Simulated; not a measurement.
**CdO2: the effect of functional**

CdO2:

```
Cd O
1.0
     3.40527    0.00000    0.00000
    -1.70263    2.94905    0.00000
     0.00000    0.00000    4.06340
Cd O
1 2
Direct
  0.00000 0.00000 0.00000
  0.33333 0.66667 0.24422
  0.66667 0.33333 0.75578
```

The cell comes from a database or a generator and needn't be the stable form of this composition.

The cell isn't the ideal one: volume scaled by 0.94.

Alike in all runs:

```yaml
Program: an electronic-structure code
Task: single point
Potentials_or_basis: built-in PAW
k_mesh: 9 × 9 × 7
Occupations: fermi-dirac, width 0.05 eV
Spin: no spin polarisation
```

Question: One run gave: pressure -0.3 GPa; largest force 0.25 eV/Å. Which functional did it use?
A. LDA
B. r2SCAN
C. PBEsol
D. PBE

Answer: D.

| functional | cutoff | pressure (GPa) | largest force (eV/Å) |
| --- | --- | --- | --- |
| LDA | 420 eV (not typed: the program's choice for these potentials) | -10.9 | 0.17 |
| PBE | 420 eV (not typed: the program's choice for these potentials) | -0.3 | 0.25 |
| PBEsol | 420 eV (not typed: the program's choice for these potentials) | -6.1 | 0.01 |
| r2SCAN | 500 eV (not typed: the program's choice for these potentials) | -5.0 | 0.08 |

Caveats: the PAW data sets come from PBE, with cores solved anew for the run's functional, which leaves a small shift of forces and pressure (some runs).

Wall time of the runs with 3 atoms in the input: PBE single point, 2.2 s; PBEsol single point, 2.4 s; LDA single point, 3.9 s; r2SCAN single point, 5 s. They ran on one thread of Intel Xeon at 2.3 GHz. Launch command: `dft run input.yaml --threads 1 --pin off --max-ram 3584MiB --backend cpu --events-out ev --progress --plain --runs-dir out`. Each time covers all that its run computed. The hosts were shared, and the program was a development build.
